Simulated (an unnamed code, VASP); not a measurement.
# One calculation of Cr, two programs

File INCAR:

```
PREC = Accurate
ENCUT = 600
EDIFF = 1E-7
ISMEAR = 0
SIGMA = 0.1
LREAL = False
LASPH = True
NELM = 100
ALGO = Fast
ISIF = 3
LWAVE = False
LCHARG = False
GGA = PE
IBRION = 2
NSW = 100
EDIFFG = -0.005
```

Contents of KPOINTS:

```
regular mesh
0
Gamma
  21 21 10
```

The input POSCAR:

```
Cr
1.0
    2.4880302131      0.0000000000      0.0000000000
   -1.2440151066      2.1546973700      0.0000000000
    0.0000000000      0.0000000000      4.4409523558
Cr
2
Direct
    0.3333333333      0.6666666667      0.2500000000
    0.6666666667      0.3333333333      0.7500000000
```

Input for the unnamed code:

```yaml
crystal:
  lattice:
    - [2.4880302131, 0.0, 0.0]
    - [-1.2440151066, 2.15469737, 0.0]
    - [0.0, 0.0, 4.4409523558]
  atoms:
    - { symbol: Cr, position: [0.3333333333, 0.6666666667, 0.25] }
    - { symbol: Cr, position: [0.6666666667, 0.3333333333, 0.75] }
basis:
  ecutwfc: 420
kpoints:
  mp_grid: { grid: [21, 21, 10] }
hamiltonian:
  xc: pbe
scf:
  occupations: { method: gaussian, width: 0.1 }
output:
  forces: true
  stress: true
  eigenvalues: true
relax:
  adjacent_minimum: "off"
  f_tol: 0.005
  max_steps: 80
  cell: { stress_tol: 0.05 }
```

This isn't the form of Cr at room conditions, which is bcc.

Alike in both runs: task relaxation of cell and atoms; functional PBE; k mesh 21 × 21 × 10; occupations gaussian, width 0.1 eV; no spin polarisation.

|  | VASP | unnamed code |
| --- | --- | --- |
| version | VASP 6.6.1 | unnamed code |
| potentials or method | VASP PAW PBE potentials, release 64 (Cr_pv) | scalar-relativistic, plane waves, PAW |
| plane-wave cutoff (eV) | 600 | 420 |
| valence electrons in the cell | 24 | 28 |

```tsv
	VASP	unnamed code	unnamed code less VASP
gap on the k mesh at the Fermi level, each at its own relaxed structure (eV)	none	none	-
relaxed volume (Å³/atom)	11.89	11.91	+0.022
relaxed cell length with the largest relative difference (Å)	2.483	2.485	+0.0018
```

A gap of «none» marks a metal or a gap that the smearing closes. The two sets of potentials don't hold the same shells in valence.

Caveats: the run has no spin polarisation. Spin polarisation is off, so any magnetic state and its effect on volume and gap are missing.

Cost of the runs:

- unnamed code: 28 s of wall time on 1 thread of an Arm Neoverse V1, started by `dft run input.yaml --threads 1 --pin off --max-ram 2560MiB --backend cpu --events-out ev --progress --plain --runs-dir out`.

Each time is that of a single run on a host shared with other jobs, which can slow it. The unnamed code's time covers its whole relaxation, of 4 steps. The unnamed code was a development build. These times show the scale of the cost.
